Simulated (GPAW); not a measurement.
GaN:

```xyz
2
Lattice="3.0996 0.0000 0.0000 1.5498 2.6843 0.0000 1.5498 0.8948 2.5308" Properties=species:S:1:pos:R:3 pbc="T T T"
Ga    0.0000    0.0000    0.0000
N     1.5498    0.8948    0.6327
```

The cell is a database's computed one.

The cell isn't the ideal one: volume scaled by 0.92.

```yaml
Program: GPAW 26.7.0
Task: relaxation of cell and atoms
Functional: LDA
Potentials_or_basis: the program's PAW data sets (release 1.2.1) made for this functional
Cutoff: 800 eV
Basis: pw
k_mesh: 10 × 10 × 10
Occupations: improved-tetrahedron-method
Spin: no spin polarisation
```

At the start: pressure 23.0 GPa; volume 10.53 Å³/atom.

Problem. How do energy, volume and symmetry change on relaxing?

Solution. Over 4 steps the energy falls by 67.7 meV/atom and the volume is 11.48 Å³/atom (+9.1 %); space group F-43m (No. 216, to 0.05 Å).

The path:
| step | energy change (eV) | largest force (eV/Å) | pressure (GPa) | volume (Å³) |
| --- | --- | --- | --- | --- |
| 1 | 0.0000 | 0.0000 | 23.03 | 21.06 |
| 2 | -0.0816 | 0.0000 | 13.43 | 21.75 |
| 3 | -0.1345 | 0.0000 | 1.25 | 22.84 |
| 4 | -0.1354 | 0.0000 | 0.08 | 22.97 |

Final structure:
```
Ga N
1.0
     3.19061    0.00000    0.00000
     1.59530    2.76315    0.00000
     1.59530    0.92105    2.60512
Ga N
1 1
Direct
  0.00000 0.00000 0.00000
  0.25000 0.25000 0.25000
```

Caveat: the data sets keep Ga 3d, Li 1s and Be 1s frozen, and some such compounds lay over 1.5 % in volume off other programs; the real-space grid changes only in steps as the cell moves.

The LDA cell relaxation behind this (2 atoms in its input) took 37 s of wall time on one thread of Intel Xeon Platinum 8375C (Ice Lake). The host was shared, so the time is rough.
